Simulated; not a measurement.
The system is NiS.

```
Ni S
1.0
     3.42500    0.00000    0.00000
    -1.71250    2.96614    0.00000
     0.00000    0.00000    5.34000
Ni S
2 2
Direct
  0.00000 0.00000 0.50000
  0.00000 0.00000 0.00000
  0.66667 0.33333 0.75000
  0.33333 0.66667 0.25000
```

Base run:

* Program: an electronic-structure code
* Functional: PBEsol
* Potentials or basis: all-electron LAPW, scalar-relativistic
* Cutoff: 245 eV
* Density cutoff: 979 eV
* Basis error allowed: 0.002 eV/atom
* k mesh: 9 × 9 × 5
* Occupations: fermi-dirac, width 0.05 eV
* Spin: collinear spin, ferromagnetic start
* Starting moments: [1.0, 1.0, 0.0, 0.0] μB
* Hubbard terms: Ni d U = 2 eV

Its results: pressure -2.9 GPa; net moment 0.00 μB per cell.

**Question.** The run is repeated on the same cell with these changes: potentials or basis from all-electron LAPW, scalar-relativistic to all-electron LAPW, inner shells corrected to Dirac's equation; hubbard terms from Ni d U = 2 eV to none. What comes out?

**Answer.** Pressure -8.4 GPa; net moment 0.00 μB per cell.

Caveats: the magnetic state may not be the lowest (some runs); U is the effective U less J, on atomic orbitals that reach past the spheres (some runs).

Not every run made on this cell is shown here.

Timing: of two timed runs behind this (inputs of 4 atoms), the shorter took 63 s of wall time and the longer 66 s, on 4 threads of Intel Xeon 6975P-C (Granite Rapids) or Intel Xeon at 2.5 GHz (Skylake/Cascade Lake). Among them: PBEsol band structure, 66 s. The hosts were shared with other jobs. The program was a development build.
